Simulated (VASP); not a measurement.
The system is CoO.

```
Co O
1.0
     2.13150    2.13150    4.26300
     2.13150   -2.13150    0.00000
     2.13150    2.13150    0.00000
Co O
2 2
Direct
  0.00000 0.00000 0.00000
  0.50000 0.50000 0.00000
  0.50000 0.00000 0.50000
  0.00000 0.50000 0.50000
```

Base run:

```yaml
Program: VASP 6.6.1
Functional: r2SCAN
Potentials_or_basis: VASP PAW PBE potentials, release 64 (Co, O)
Cutoff: 520 eV
k_mesh: 8 × 8 × 8
Occupations: fermi-dirac, width 0.05 eV
Spin: no spin polarisation
```

Its results: band gap on the k mesh none (metal or under the smearing width); pressure -25.8 GPa.

The run is repeated on the same cell with these changes: spin from no spin polarisation to collinear spin, ferromagnetic start. What comes out?

Band gap on the k mesh none (metal or under the smearing width); pressure -7.3 GPa; net moment 6.00 μB per cell; site moments Co +2.69; O +0.29 μB.

Caveats: the PAW data sets were made with another functional, which shifts forces and pressure a little; semilocal functionals often make such compounds metallic where correlation or magnetic order opens a gap, which also shifts bond lengths; the run breaks the cell's symmetry a little (some runs).

Run times: of two timed runs behind this (r2SCAN single point; inputs of 4 atoms), the shorter took 4.2 min of wall time and the longer 16 min, on one MPI rank of Intel Xeon Platinum 8175M (Skylake/Cascade Lake). Launch command: `mpirun -np 1 vasp_std > vasp.out`. The hosts were shared with other jobs, which can slow a run.
